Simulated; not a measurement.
The cell is COD entry 4343767, as deposited and not checked against the literature; nothing was relaxed.

A run on SnP: DFT, PBE, all-electron LAPW, scalar-relativistic. The input:

```yaml
crystal:
  lattice:
    - [-1.9155, 1.9155, 2.9815]
    - [1.9155, -1.9155, 2.9815]
    - [1.9155, 1.9155, -2.9815]
  atoms:
    - { symbol: Sn, position: [0.0, 0.0, 0.0] }
    - { symbol: P, position: [0.428, 0.428, 0.0] }
kpoints:
  mp_grid: { grid: [13, 13, 13] }
scf:
  occupations: { method: fermi_dirac, width: 0.05 }
hamiltonian:
  xc: pbe
  pseudopotentials:
    kind: all_electron
    lapw: { basis_error: 0.0005, muffin_tin_radii: { P: 1.429, Sn: 1.429 } }
output:
  forces: true
  stress: true
  eigenvalues: true
```

Can this result be used?

No. The input was rejected before any iteration. The typed spheres overlap: twice 1.429 Å exceeds the shortest distance, 2.552 Å; smaller radii, or none typed, cure it. It says:
```
Error: `kind: all_electron` solves this crystal on LAPW (the input types lapw, or this build lists no dataset of some species for it), and no LAPW basis is found for it: the given muffin-tin radii of P and Sn, or the smallest supported ones, add up to 2.858 Å, and 2.552 Å are free between these atoms; give smaller radii, or leave one out; where each species has a listed dataset, leave lapw and dirac_shells out and run without spin–orbit coupling, or set another kind (and leave the keys of all_electron out)
```
 The same cell converged in the base run, which differs by not having this change: all sphere radii typed as 1.429 A.
